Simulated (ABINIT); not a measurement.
# SnSe2 (P-3m1) in ABINIT: a series of runs, part 3 of 3

ABINIT 10.8.3 (patched build). The steps go on from the part before.

### 6 Single point, PBEsol

run.abi

```
# Pseudopotentials
pp_dirpath "./"
pseudos "Sn.upf, Se.upf"

# Structure
acell 3*1.0
rprim
     7.2017462609     0.0000000000     0.0000000000
    -3.6008731305     6.2368952135     0.0000000000
     0.0000000000     0.0000000000    11.5953595007
ntypat 2
znucl 50 34
natom 3
typat 1 2 2
xcart
     0.0000000000     0.0000000000     0.0000000000
     3.6008731308     2.0789650710     8.7081149850
    -0.0000000004     4.1579301426     2.8872445157

# Plane-wave basis
ecut 39.0

# k points
kptopt 1
ngkpt 6 6 4
nshiftk 1
shiftk 0.0 0.0 0.0

# Exchange and correlation
ixc -116133

# Bands and occupations
nband 28
occopt 3
tsmear 0.00183747

# SCF cycle
nstep 100
tolvrs 1.0e-10

# Output
iomode 3
prtwf 0
prtden 0
prteig 0
prtebands 0
```

Potentials or basis: PseudoDojo NC SR PBEsol v0.4.1 standard.

Started as:

```
$ abinit run.abi > log 2>&1
```

run.abo:

```text
.Version 10.8.3 of ABINIT
 Symmetries : space group P-3 m 1 (#164); Bravais hP (primitive hexag.)
================================================================================
 Values of the parameters that define the memory need of the present run
     intxc =       0    ionmov =       0      iscf =       7    lmnmax =       6
     lnmax =       6     mgfft =      72  mpssoang =       3    mqgrid =    3260
     natom =       3  nloc_mem =       1    nspden =       1   nspinor =       1
    nsppol =       1      nsym =      12    n1xccc =    2501    ntypat =       2
    occopt =       3   xclevel =       2
       mpw =        6078          nfft =      145800          nkpt =          24
================================================================================
================================================================================

--------------------------------------------------------------------------------
------------- Echo of variables that govern the present computation ------------
--------------------------------------------------------------------------------
 -outvars: echo values of preprocessed input variables --------
            acell      1.0000000000E+00  1.0000000000E+00  1.0000000000E+00 Bohr
              amu      1.18710000E+02  7.89600000E+01
             ecut      3.90000000E+01 Hartree
              ixc     -116133
         kptrlatt        6    0    0      0    6    0      0    0    4
          kptrlen      4.32104776E+01
            natom           3
            nband          28
            ngfft          45      45      72
             nkpt          24
            nstep         100
             nsym          12
           ntypat           2
           occopt           3
           prtden           0
        prtebands           0
           prteig           0
            prtwf           0
            rprim      7.2017462609E+00  0.0000000000E+00  0.0000000000E+00
                      -3.6008731305E+00  6.2368952135E+00  0.0000000000E+00
                       0.0000000000E+00  0.0000000000E+00  1.1595359501E+01
          spgroup         164
           tolvrs      1.00000000E-10
           tsmear      1.83747000E-03 Hartree
            typat      1  2  2
           xangst      0.0000000000E+00  0.0000000000E+00  0.0000000000E+00
                       1.9054999987E+00  1.1001409372E+00  4.6081359969E+00
                      -1.7639782332E-11  2.2002818744E+00  1.5278639990E+00
            xcart      0.0000000000E+00  0.0000000000E+00  0.0000000000E+00
                       3.6008731304E+00  2.0789650712E+00  8.7081149850E+00
                      -3.3334357529E-11  4.1579301423E+00  2.8872445157E+00
             xred      0.0000000000E+00  0.0000000000E+00  0.0000000000E+00
                       6.6666666667E-01  3.3333333333E-01  7.5100000000E-01
                       3.3333333333E-01  6.6666666667E-01  2.4900000000E-01
            znucl       50.00000   34.00000

================================================================================

 chkinp: Checking input parameters for consistency.

================================================================================
== DATASET  1 ==================================================================

--- !DatasetInfo
iteration_state: {dtset: 1, }
dimensions: {natom: 3, nkpt: 24, mband: 28, nsppol: 1, nspinor: 1, nspden: 1, mpw: 6078, }
cutoff_energies: {ecut:  39.0, pawecutdg:  -1.0, }
[... 73 lines left out ...]
pressure_GPa:   2.3946E+00
xred      :
- [  0.0000E+00,   0.0000E+00,   0.0000E+00, Sn]
- [  6.6667E-01,   3.3333E-01,   7.5100E-01, Se]
- [  3.3333E-01,   6.6667E-01,   2.4900E-01, Se]
cartesian_forces: # hartree/bohr
- [ -0.00000000E+00,  -0.00000000E+00,  -0.00000000E+00, ]
- [ -0.00000000E+00,  -0.00000000E+00,  -1.20827346E-02, ]
- [ -0.00000000E+00,  -0.00000000E+00,   1.20827346E-02, ]
force_length_stats: {min:   0.00000000E+00, max:   1.20827346E-02, mean:   8.05515640E-03, }
...

 Integrated electronic density in atomic spheres:
 ------------------------------------------------
 Atom  Sphere_radius  Integrated_density
    1        2.00000         10.49288134
    2        2.00000         13.22384933
    3        2.00000         13.22384933
================================================================================

 ----iterations are completed or convergence reached----

 Mean square residual over all n,k,spin=   10.125E-07; max=  60.440E-05
 reduced coordinates (array xred) for    3 atoms
       0.000000000000      0.000000000000      0.000000000000
       0.666666666667      0.333333333333      0.750999999998
       0.333333333333      0.666666666667      0.249000000002
 rms dE/dt=  6.6045E-02; max dE/dt=  1.4010E-01; dE/dt below (all hartree)
    1       0.000000000000      0.000000000000      0.000000000000
    2       0.000000000000      0.000000000000      0.140103651436
    3       0.000000000000      0.000000000000     -0.140103651436

 cartesian coordinates (angstrom) at end:
    1      0.00000000000000     0.00000000000000     0.00000000000000
    2      1.90549999868555     1.10014093717839     4.60813599685871
    3     -0.00000000001764     2.20028187435677     1.52786399897659

 cartesian forces (hartree/bohr) at end:
    1     -0.00000000000000    -0.00000000000000    -0.00000000000000
    2     -0.00000000000000    -0.00000000000000    -0.01208273459982
    3     -0.00000000000000    -0.00000000000000     0.01208273459982
 frms,max,avg= 5.6958557E-03 1.2082735E-02   0.000E+00  0.000E+00  0.000E+00 h/b

 cartesian forces (eV/Angstrom) at end:
    1     -0.00000000000000    -0.00000000000000    -0.00000000000000
    2     -0.00000000000000    -0.00000000000000    -0.62131919431193
    3     -0.00000000000000    -0.00000000000000     0.62131919431193
 frms,max,avg= 2.9289268E-01 6.2131919E-01   0.000E+00  0.000E+00  0.000E+00 e/A
 length scales=  1.000000000000  1.000000000000  1.000000000000 bohr
              =  0.529177210544  0.529177210544  0.529177210544 angstroms
 Fermi (or HOMO) energy (hartree) =   0.15016   Average Vxc (hartree)=  -0.37506
 Eigenvalues (hartree) for nkpt=  24  k points:
 kpt#   1, nband= 28, wtk=  0.00694, kpt=  0.0000  0.0000  0.0000 (reduced coord)
  -1.58724   -1.58724   -1.58723   -1.58723   -1.58533   -1.58533   -1.58531   -1.58531
  -1.58465   -1.58465   -0.64319   -0.64319   -0.64171   -0.64119   -0.64119   -0.37932
  -0.31342   -0.08788    0.11107    0.11107    0.12215    0.12215    0.13707    0.17259
   0.24129    0.30510    0.30510    0.43215
      occupation numbers for kpt#   1
   2.00000    2.00000    2.00000    2.00000    2.00000    2.00000    2.00000    2.00000
   2.00000    2.00000    2.00000    2.00000    2.00000    2.00000    2.00000    2.00000
   2.00000    2.00000    2.00000    2.00000    2.00000    2.00000    1.99839    0.00001
   0.00000    0.00000    0.00000    0.00000
 prteigrs : prtvol=0 or 1, do not print more k-points.

--- !EnergyTerms
iteration_state     : {dtset: 1, }
comment             : Components of total free energy in Hartree
kinetic             :  2.03922955203418E+02
hartree             :  9.60087076315615E+01
xc                  : -6.98180970774194E+01
Ewald energy        : -1.70524007114635E+02
psp_core            :  8.01988239896419E+00
local_psp           : -2.61099743926856E+02
non_local_psp       : -1.27393530422778E+02
internal            : -3.20883833307744E+02
'-kT*entropy'       : -2.02846014762616E-06
total_energy        : -3.20883835336204E+02
total_energy_eV     : -8.73169398342521E+03
band_energy         : -3.90273038429870E+01
...

 Cartesian components of stress tensor (hartree/bohr^3)
  sigma(1 1)= -6.33012527E-05  sigma(3 2)=  0.00000000E+00
  sigma(2 2)= -6.33012524E-05  sigma(3 1)=  0.00000000E+00
  sigma(3 3)= -1.17567348E-04  sigma(2 1)=  1.22937180E-13

-Cartesian components of stress tensor (GPa)         [Pressure=  2.3946E+00 GPa]
- sigma(1 1)= -1.86238715E+00  sigma(3 2)=  0.00000000E+00
- sigma(2 2)= -1.86238715E+00  sigma(3 1)=  0.00000000E+00
- sigma(3 3)= -3.45895081E+00  sigma(2 1)=  3.61693671E-09

== END DATASET(S) ==============================================================
================================================================================

 -outvars: echo values of variables after computation  --------
            acell      1.0000000000E+00  1.0000000000E+00  1.0000000000E+00 Bohr
           etotal     -3.2088383534E+02
            fcart     -0.0000000000E+00 -0.0000000000E+00 -0.0000000000E+00
                      -0.0000000000E+00 -0.0000000000E+00 -1.2082734600E-02
                      -0.0000000000E+00 -0.0000000000E+00  1.2082734600E-02
            rprim      7.2017462609E+00  0.0000000000E+00  0.0000000000E+00
                      -3.6008731305E+00  6.2368952135E+00  0.0000000000E+00
                       0.0000000000E+00  0.0000000000E+00  1.1595359501E+01
           strten     -6.3301252684E-05 -6.3301252443E-05 -1.1756734826E-04
                       0.0000000000E+00  0.0000000000E+00  1.2293718001E-13
           xangst      0.0000000000E+00  0.0000000000E+00  0.0000000000E+00
                       1.9054999987E+00  1.1001409372E+00  4.6081359969E+00
                      -1.7639782332E-11  2.2002818744E+00  1.5278639990E+00
             xred      0.0000000000E+00  0.0000000000E+00  0.0000000000E+00
                       6.6666666667E-01  3.3333333333E-01  7.5100000000E-01
                       3.3333333333E-01  6.6666666667E-01  2.4900000000E-01
 Calculation completed.
```

Results:

```yaml
Free_energy: -8731.6940 eV
Pressure: 2.4 GPa
Largest_force: 0.621 eV/Å
Band_gap_on_the_k_mesh: 0.72 eV, indirect (least direct gap 0.97 eV)
Valence_electrons_inside_the_program's_atomic_spheres: Sn 10.49; Se 13.22
```

Forces in eV/Å, atoms in the order of the input:
```
Sn   0.000  0.000  0.000
Se   0.000  0.000 -0.621
Se   0.000  0.000  0.621
```

Levels at points of the mesh, in eV from the valence-band top:
| k point | band 21 | band 22 | band 23 | band 24 | band 25 | band 26 |
| --- | --- | --- | --- | --- | --- | --- |
| (0.00, 0.00, 0.00) | -0.41 | -0.41 | 0.00 | 0.97 | 2.84 | 4.57 |
| (0.50, 0.00, 0.00) | -2.71 | -1.24 | -0.32 | 1.08 | 3.69 | 5.33 |
| (0.00, 0.00, 0.50) | -0.80 | -0.25 | -0.25 | 2.37 | 2.80 | 4.30 |
| (0.50, 0.00, 0.50) | -2.02 | -0.87 | -0.72 | 0.79 | 4.16 | 4.75 |

Caveat: spin-orbit coupling is left out, which moves the levels of the heavy elements; this functional lacks dispersion, which binds the layers, so the pressure and a relaxed spacing across them are unreliable.

### 7 Summary

```tsv
level	potentials or basis	spin	cell	cutoff (eV)	fine-grid cutoff	gap on the mesh (eV)	pressure (GPa)	largest force (eV/Å)
LDA	JTH PAW LDA v2.0	off	cell relaxed	272	544.228 eV	0.63	-	-
PBE	JTH PAW PBE v2.0	SOC, no magnetisation	as given	435	870.764 eV	0.77	-	0.79
LDA	PseudoDojo NC SR LDA v0.4.1 standard	off	as given	1061	-	0.66	0.6	0.49
PBEsol	PseudoDojo NC SR PBEsol v0.4.1 standard	off	as given	1061	-	0.72	2.4	0.62
```

Alike in all rows: task single point; k mesh 6 × 6 × 4; smearing fermi-dirac 0.05 eV.

Caveats: spin-orbit coupling is left out, which moves the levels of the heavy elements (some runs); this functional lacks dispersion, which binds the layers, so the pressure and a relaxed spacing across them are unreliable (some runs).

Total energies depend on the potentials used, so only differences within one code and one set of settings carry meaning.
